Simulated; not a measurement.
SiO2 at a changed volume: Electric field gradients

The cell is a Materials Project structure (computed, not necessarily an observed phase), relaxed with PBE at fixed cell and then changed (volume scaled by 0.99).

Space group P2_1 (No. 4); a = 4.9143, b = 8.1524, c = 4.9883 Å, β = 118.37°.

```
site  Wyckoff  site symmetry       x       y       z
 Si1       2a              1  0.5735  0.9380  0.3444
 Si2       2a              1  0.7540  0.5634  0.3104
  O5       2a              1  0.4470  0.9437  0.5909
  O6       2a              1  0.6493  0.7507  0.3047
  O7       2a              1  0.1199  0.5503  0.5465
  O8       2a              1  0.6964  0.5089  0.9753
```

One atom of each set is listed.

Computed with an electronic-structure code: DFT, PBE, plane waves and PAW (field gradients read without the response of the frozen cores, which leaves them typically 4 to 6 % off), scalar-relativistic, 420 eV cutoff, Γ-centred 5×3×5 k-points, Fermi–Dirac smearing 0.02 eV.

V_zz is the principal component of the electric field gradient with the largest magnitude, η = (V_xx − V_yy)/V_zz and C_Q = eQV_zz/h.

¹⁷O: I = 5/2, Q = -25.58 mb. Q values from Pyykkö, Mol. Phys. 116, 1328 (2018).

Question: Which values are expected at the nuclei?

Answer: 

| site | atoms | first shell | V_zz (10²¹ V/m²) | η | C_Q (MHz) |
| --- | --- | --- | --- | --- | --- |
| Si1 | 2 | 4 O at 1.61–1.62 Å | 0.38 | 0.65 | – |
| Si2 | 2 | 4 O at 1.61–1.62 Å | 0.35 | 0.34 | – |
| O5 | 2 | 2 Si at 1.62 Å, angle 139° | 9.35 | 0.26 | -5.78 |
| O6 | 2 | 2 Si at 1.61 Å, angle 173° | 10.64 | 0.04 | -6.58 |
| O7 | 2 | 2 Si at 1.62 Å, angle 145° | 9.70 | 0.19 | -6.00 |
| O8 | 2 | 2 Si at 1.62 Å, angle 141° | 9.41 | 0.25 | -5.82 |

At O5, O7 and O8 V_zz runs parallel to the line that joins its two neighbours (within 1°) in each case. At O6 V_zz points along the line of its two bonds (within 1°).

Si has no stable isotope with a ground-state quadrupole moment in the table, so no C_Q is given.

Timing: the run behind this (12 atoms in its input) needed 15 s (wall time) on one thread of Intel Xeon Platinum 8488C (Sapphire Rapids), with a peak memory of 0.5 GiB. The command was `dft run input.yaml --threads 1 --pin off --max-ram 3072MiB --backend cpu --events-out ev --progress --plain --runs-dir out`. The host was shared, so the time is rough. The program was a development build.
